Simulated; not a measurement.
Structure relaxation of Cs₂Pt

These are results of DFT PBE, scalar-relativistic, plane waves, PAW, not measurements.

The start is a database structure of Cs₂Pt, space group P6_3/mmc (No. 194).

Input of the last, converged step (default PAW datasets):

```yaml
crystal:
  lattice:
    - [5.8071445703, 0.0, 0.0]
    - [-2.9035722852, 5.0291347214, 0.0]
    - [0.0, 0.0, 7.89728909]
  atoms:
    - { symbol: Cs, position: [0.66666667, 0.33333333, 0.25] }
    - { symbol: Cs, position: [0.33333333, 0.66666667, 0.75] }
    - { symbol: Cs, position: [0.0, 0.0, 0.0] }
    - { symbol: Cs, position: [0.0, 0.0, 0.5] }
    - { symbol: Pt, position: [0.66666667, 0.33333333, 0.75] }
    - { symbol: Pt, position: [0.33333333, 0.66666667, 0.25] }
basis:
  ecutwfc: 420
kpoints:
  mp_grid: { grid: [6, 6, 4] }
hamiltonian:
  xc: pbe
scf:
  occupations: { method: gaussian, width: 0.02 }
output:
  forces: true
  stress: true
  eigenvalues: true
relax:
  adjacent_minimum: "off"
  f_tol: 0.01
  max_steps: 80
  cell: { stress_tol: 0.05 }
```

Launched as:

```bash
dft run input.yaml --threads 1 --pin off --max-ram 2560MiB --backend cpu --events-out ev --progress --plain --runs-dir out
```

It took 72 s on 1 thread of Intel(R) Xeon(R) Platinum 8488C (Sapphire Rapids), with other jobs on the host, peak memory 0.6 GiB.

The program printed at the end:

```
SCF converged after 6 iterations
Free energy (F): -47728.998209 eV
Harris-Foulkes:  -47728.998209 eV  (|F-HF|=7.28e-12)
Internal energy: -47728.998209 eV  (E = F + TS)
E sigma→0 (E₀):  -47728.998209 eV
Fermi energy:    7.848074 eV
--- Per-component energies (eV) ---
  E_band       = -862.534880
  E_kinetic    = 1856.697915
  E_local      = -6859.178191  (includes V_loc(G=0)·N_el)
  E_nonlocal   = 525.232811
  E_hartree    = 2697.707863
  E_xc         = -1222.292991
  E_vxc        = -1113.046935  (∫ρ·V_xc dr)
  E_paw        = -39178.528170  (= ΣΔE_a)
  E_vpaw       = -667.656313  (= ΣTr[D̂ρ^β])
  E_aug_tail   = 0.000398  (compensation charges beyond the density's cutoff)
  E_ewald      = -5548.637843
  E_smearing   =  0.000000  (= −TS)
  E_closure    =  0.000000  (closes the sum)
  Σ components = -47728.998209   (vs F -47728.998209, Δ=0.00e0)
--- Forces (eV/Å), atoms counted from 1 ---
  atom   1  Cs     0.00000000     0.00000000     0.00000000
  atom   2  Cs     0.00000000     0.00000000     0.00000000
  atom   3  Cs     0.00000000     0.00000000     0.00000000
  atom   4  Cs     0.00000000     0.00000000     0.00000000
  atom   5  Pt     0.00000000     0.00000000     0.00000000
  atom   6  Pt     0.00000000     0.00000000     0.00000000
  max |Σ_I F_I| component: 1.85e-17 eV/Å
--- Stress (GPa, compression-positive) ---
        0.000619       0.000000       0.000000
        0.000000       0.000619       0.000000
        0.000000       0.000000       0.001911
  P = ⅓ Tr σ = 0.0010 GPa (0.010 kbar)
--- Relaxed structure (5 steps of the walk, 5 accepted, 1 SCFs on fresh bases) ---
  F+E_penalty+E_count = -47728.99820948 eV   max|allowed force component| = 5.860e-17 eV/Å   (the final SCF, on the basis selected at the relaxed cell)
  cell:  # Å, volume = 241.6039 Å³
    - [5.816156, 0.000000, 0.0]
    - [-2.908078, 5.036939, 0.0]
    - [0.0, 0.0, 8.247097]
  atoms:
    - { symbol: Cs, position: [0.666667, 0.333333, 0.25] }
    - { symbol: Cs, position: [0.333333, 0.666667, 0.750000] }
    - { symbol: Cs, position: [0.000000, 0.000000, 0.000000] }
    - { symbol: Cs, position: [0.000000, 0.000000, 0.5] }
    - { symbol: Pt, position: [0.666667, 0.333333, 0.750000] }
    - { symbol: Pt, position: [0.333333, 0.666667, 0.25] }
```

Total energies depend on the potentials used, so only differences within one code and one set of settings carry meaning.

The result has space group P6_3/mmc (No. 194). Cs on Wyckoff site d (2 atoms of the primitive cell) has 3 Pt at 3.36 Å, 6 Cs at 3.94 Å and 2 Pt at 4.12 Å; around Cs on Wyckoff site a (2 atoms of the primitive cell) lie 6 Pt at 3.94 Å and 8 Cs at 3.94–4.12 Å; Pt is coordinated by 3 Cs at 3.36 Å and 8 Cs at 3.94–4.12 Å.

Against the elements it lies at 0.016 eV/atom. Energies over the elements count from the elements' standard structures at the same level, with no empirical corrections.

Spin–orbit coupling is left out.

Symmetry constrained the relaxation, so the result can be a saddle point.